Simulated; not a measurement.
ZrSi₂: Al on a Si site

Theory: DFT PBE, scalar-relativistic, plane waves, PAW. Settings: 420 eV cutoff, 4×3×4 k-mesh, Gaussian smearing of 0.10 eV, no spin polarisation.

Host crystal, relaxed:

```yaml
crystal:
  lattice:
    - [1.85259, -7.39401, 0.00000]
    - [1.85259, 7.39401, 0.00000]
    - [0.00000, 0.00000, 3.67907]
  atoms:
    - { symbol: Zr, position: [0.89467, 0.10533, 0.75000] }
    - { symbol: Zr, position: [0.10533, 0.89467, 0.25000] }
    - { symbol: Si, position: [0.55310, 0.44690, 0.75000] }
    - { symbol: Si, position: [0.44690, 0.55310, 0.25000] }
    - { symbol: Si, position: [0.25031, 0.74969, 0.75000] }
    - { symbol: Si, position: [0.74969, 0.25031, 0.25000] }
```

Supercell of 30 atoms, rows in host cell vectors: -1 -1 -2; -2 -2 1; -1 0 -1. Atoms relax at the host's cell, keeping the symmetry that the supercell leaves at the site. The cell is small, so energies carry finite-size errors of tenths of an eV. The host is a metal. Atoms are taken from and returned to the elements' standard states.

Defect: Al on a Si site at (0.553, 0.447, 0.750) of the host cell.

Question: What is the formation energy of the neutral defect?

Answer: 0.23 eV.

Question: Does the neutral defect carry a moment, and how do its surroundings relax?

Answer: The neutral run had no spin polarisation, so a moment wasn't tested. The nearest neighbours before are 2 Si at 2.42 Å, 4 Zr at 2.72 Å; after relaxation the atoms near the site are 2 Si at 2.49 Å, 4 Zr at 2.74 Å; the largest move is 0.18 Å.

Cost: 5 of the runs behind this took 1.4 s to 4.5 min of wall time each (median 11 s), on 1 to 4 threads of Arm Neoverse V1 or Arm Neoverse V2 (where recorded). For example: PBE single point, 29 s on 4 threads; PBE relaxation, 4.5 min on 4 threads. The times give a sense of scale, and aren't a controlled comparison. Some machines were shared, and the program was a development build.
